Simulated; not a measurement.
# SrAuSi3 (SrSi3Au-type): a single-point run

The task is a single-point run on SrAuSi3 (SrSi3Au-type). The structure is shown as the input types it.

Program: an electronic-structure code. Level of theory: Kohn-Sham DFT, with the functional, basis and potentials that each input names. These are calculated values, not measurements.

1 further run of the same task is left out (set aside as unsound or not needed). Runs told in other sessions of the task aren't counted.

## (1) Starting point

Symmetry: I4mm, No. 107, tetragonal system. Conventional cell: a = 4.412 Å, b = 4.412 Å, c = 9.967 Å, α = 90.00°, β = 90.00°, γ = 90.00°. Around Au (site symmetry 4mm) lie 5 Si at 2.52 Å. Si (site symmetry 4mm) has 1 Au at 2.52 Å and 4 Si at 2.53 Å and 4 Sr at 3.34 Å in its first shell of neighbours. Si (site symmetry 2mm) has 2 Au at 2.52 Å and 2 Si at 2.53 Å and 4 Sr at 3.28 to 3.38 Å in its first shell of neighbours. Sr (site symmetry 4mm) has 13 Si at 3.28 to 3.80 Å and 5 Au at 3.40 to 3.64 Å in its first shell of neighbours.

Structure file:

```cif
data_structure
_symmetry_space_group_name_H-M 'I4mm'
_symmetry_Int_Tables_number 107
_cell_length_a 4.4121
_cell_length_b 4.4121
_cell_length_c 9.9671
_cell_angle_alpha 90.000
_cell_angle_beta 90.000
_cell_angle_gamma 90.000
_cell_volume 194.02
loop_
_atom_site_label
_atom_site_type_symbol
_atom_site_symmetry_multiplicity
_atom_site_Wyckoff_symbol
_atom_site_fract_x
_atom_site_fract_y
_atom_site_fract_z
_atom_site_occupancy
Au1 Au 2 a 0.50000 0.50000 0.13286 1
Si1 Si 2 a 0.00000 0.00000 0.38000 1
Si2 Si 4 b 0.50000 0.00000 0.25558 1
Sr1 Sr 2 a 0.50000 0.50000 0.49849 1
```

## (2) The run

input.yaml

```yaml
crystal:
  lattice:
    - [-2.2060420693, 2.2060420693, 4.9835383916]
    - [2.2060420693, -2.2060420693, 4.9835383916]
    - [2.2060420693, 2.2060420693, -4.9835383916]
  atoms:
    - { symbol: Au, position: [0.6328646394, 0.6328646394, 0.0] }
    - { symbol: Si, position: [0.3799971799, 0.3799971799, 0.0] }
    - { symbol: Si, position: [0.2555759411, 0.7555759411, 0.5] }
    - { symbol: Si, position: [0.7555759411, 0.2555759411, 0.5] }
    - { symbol: Sr, position: [0.9984873085, 0.9984873085, 0.0] }
basis:
  ecutwfc: 500
  ecutrho_ratio: 4
kpoints:
  mp_grid: { grid: [10, 10, 10] }
hamiltonian:
  xc: r2scan
  hubbard: { sites: [{ species: Au, l: d, u_eff: -5.0 }] }
scf:
  occupations: { method: gaussian, width: 0.05 }
  max_iter: 100
output:
  forces: true
  stress: true
```

Run with:

```console
$ dft run input.yaml --threads 4 --pin off --max-ram 7168MiB --backend cpu --events-out ev --progress --plain --runs-dir out
```

**Question.** How will this run end, and is anything wrong with its input?

This run ends as converged. That alone doesn't make the input a sound one.

In the input, hamiltonian.hubbard.sites is [{species: Au, l: d, u_eff: -5.0}]. The U is negative: it rewards fractional occupations of the shell, where a positive U penalises them, and shifts its filled levels up and its empty ones down.

Run again and compare: delete hamiltonian.hubbard.sites.

Of two timed runs behind this (inputs of 5 atoms), the shorter took 5.8 s of wall time and the longer 29 s, on 4 threads of AMD EPYC 9R45 (Zen 5). For example: r2SCAN single point, 29 s. The hosts were shared, and the program was a development build.
